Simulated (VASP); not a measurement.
## CaSi: single point with PBE

The system is CaSi.

```
CELL_PARAMETERS angstrom
2.29459 -5.12320 -0.32385
2.29459 5.12320 0.32385
0.00000 0.23460 4.04122
ATOMIC_POSITIONS crystal
Ca 0.64242 0.35758 0.23672
Ca 0.35758 0.64242 0.76328
Si 0.92477 0.07523 0.25642
Si 0.07523 0.92477 0.74358
```

The cell isn't the ideal one: strained and moved within a subgroup.

- Program: VASP 6.6.1
- Task: single point
- Functional: PBE
- Potentials or basis: VASP PAW PBE potentials, release 64 (Ca_sv, Si)
- Cutoff: 520 eV
- k mesh: 10 × 10 × 12
- Occupations: gaussian, width 0.1 eV
- Spin: no spin polarisation

```
Pressure               : 1.1 GPa
Largest force          : 0.847 eV/Å
Band gap on the k mesh : none (metal or under the smearing width)
```

Forces on the atoms (eV/Å):
```
Ca   0.000  0.400  0.355
Ca   0.000 -0.400 -0.355
Si   0.000 -0.480 -0.698
Si   0.000  0.480  0.698
```

Stress tensor (GPa, compression positive):
```
-0.47  0.00  0.00
 0.00  5.57 -6.31
 0.00 -6.31 -1.74
```

Levels at points of the mesh, in eV from the Fermi level:
```csv
k point,band 12,band 13,band 14,band 15,band 16,band 17
"(0.00, 0.00, 0.00)",-2.13,-1.58,-0.37,0.62,1.14,2.06
"(0.50, 0.00, 0.00)",-2.22,-1.89,-0.67,0.31,1.63,2.19
"(0.50, 0.50, 0.00)",-1.85,-0.92,-0.18,-0.05,1.79,2.07
"(0.00, 0.00, 0.50)",-2.15,-1.59,-1.02,-0.28,0.24,2.47
"(0.50, 0.00, 0.50)",-2.61,-2.32,-1.47,0.22,0.44,3.10
"(0.50, 0.50, 0.50)",-3.39,-1.29,-0.76,0.92,1.29,2.17
```

It took 9.3 min on 1 thread of Intel(R) Xeon(R) 6975P-C (Granite Rapids) (shared host), peak memory 0.69 GiB.
